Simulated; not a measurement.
## GaAs: Hf on a Ga site

All numbers are calculated (PBE, no spin polarisation, no spin-orbit coupling; PAW set soft_2, 420 eV, k-mesh 3×3×3), not measured.

The relaxed host crystal (Kohn–Sham gap 0.16 eV on this mesh):

```
Ga As
1.0
     0.00000    2.87299    2.87299
     2.87299    0.00000    2.87299
     2.87299    2.87299    0.00000
Ga As
1 1
Direct
  0.00000 0.00000 0.00000
  0.25000 0.25000 0.25000
```

Supercell of 32 atoms, rows of the matrix [[1,1,-3],[1,1,1],[1,-3,1]] times the cell vectors; Hf on a Ga site at (0.000, 0.000, 0.000) in fractions of the cell above. Atoms are relaxed at the host's cell.

Distances from the Hf atom (Å), by shell of the perfect crystal:

```csv
shell,perfect crystal,"relaxed, charge 0"
4 As,2.49,2.59
```

```tsv
charge	gap of the cell on the mesh (eV)
0	0.00
```

The host's gap is narrow at this level, and the cell is left with a partly filled band, so the electrons or holes that the defect brings lie in a band of the host and aren't shown to be bound to it.

No formation energy is given, since the neutral cell holds a carrier in a band.

Relaxed cell at charge 0:

```
GaAs Hf_Ga charge 0
1.0
    -5.7460   -5.7460    5.7460
     5.7460    5.7460    5.7460
    -5.7460    5.7460   -5.7460
Hf Ga As
1 15 16
Direct
  0.2500 0.5000 0.2500
  0.5022 0.5000 0.9971
  0.2500 0.7522 0.9971
  0.7500 0.5000 0.7500
  0.5029 0.7529 0.7551
  0.2500 0.0000 0.7500
  0.9971 0.5000 0.5022
  0.7551 0.7529 0.5029
  0.5029 0.0051 0.5029
  0.2500 0.2471 0.5022
  0.9971 0.7522 0.2500
  0.7500 0.0000 0.2500
  0.5022 0.2471 0.2500
  0.9978 0.9949 0.9978
  0.7449 0.2478 0.9978
  0.9978 0.2478 0.7449
  0.9900 0.2400 0.9900
  0.2500 0.2491 0.7513
  0.9991 0.5000 0.7513
  0.5009 0.2522 0.5009
  0.2500 0.5000 0.5100
  0.0022 0.7509 0.5009
  0.7513 0.2491 0.2500
  0.5100 0.5000 0.2500
  0.2500 0.7600 0.2500
  0.9991 0.0013 0.2500
  0.7513 0.5000 0.9991
  0.5009 0.7509 0.0022
  0.2500 0.0013 0.9991
  0.7487 0.7478 0.7487
  0.4978 0.9987 0.7487
  0.7487 0.9987 0.4978
```

Caveats: the run had no spin, so the odd electron couldn't take a moment, and a state with one unpaired electron may lie lower; small supercell, so energies and levels can be off by tenths of an eV; the atoms kept the symmetry of the start, so a distorted state could lie lower.

Wall time of the runs, where recorded: PBE cell relaxation (2 atoms), 2 s; PBE single point (32 atoms), 15 s; PBE relaxation (32 atoms), 1.7 min. They ran on 8 threads of Arm Neoverse V1. Launch command: `dft run input.yaml --threads 8 --pin off --max-ram 16384MiB --backend cpu --events-out ev --progress --plain --runs-dir out`. This isn't a like-for-like benchmark. The machines were shared with other jobs. The program was a development build.
